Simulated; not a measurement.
Crystal: TiSeS.

```
CELL_PARAMETERS angstrom
3.48827 0.00000 0.00000
-1.74413 3.02093 0.00000
0.00000 0.00000 6.18189
ATOMIC_POSITIONS crystal
Se 0.66667 0.33333 0.24321
Ti 0.33333 0.66667 0.98598
S 0.00000 0.00000 0.77081
```

The cell comes from a database or a generator and needn't be the stable form of this composition.

Base run:

* Program: an electronic-structure code
* Functional: LDA
* Potentials or basis: built-in PAW
* Cutoff: 420 eV (not typed: the program's choice for these potentials)
* k mesh: 9 × 9 × 5
* Occupations: fermi-dirac, width 0.05 eV
* Spin: no spin polarisation
* Hubbard terms: Ti d U = 8 eV

Its results: band gap on the k mesh 1.34 eV, indirect (least direct gap 1.62 eV); pressure 3.3 GPa; largest force 0.504 eV/Å.

After a change of settings the same cell gave: band gap on the k mesh 0.43 eV, indirect (least direct gap 0.75 eV); pressure -0.4 GPa; largest force 0.240 eV/Å. Which change was it?
A. hubbard terms from Ti d U = 8 eV to none; hubbard projectors from ortho-atomic (the default) to none
B. hubbard terms from Ti d U = 8 eV to Ti d U = 3 eV
C. hubbard terms from Ti d U = 8 eV to Ti d U = 5 eV

C.

Caveats: the PAW data sets come from PBE, with cores solved anew for the run's functional, which leaves a small shift of forces and pressure.

Wall-clock times with 3 atoms in the input: LDA+U band structure (7 runs), 13 to 18 s each; LDA band structure, 15 s. They ran on 2 threads of Arm Neoverse V1. Each time covers all that its run computed. The hosts were shared, so the times are rough. The program was a development build.
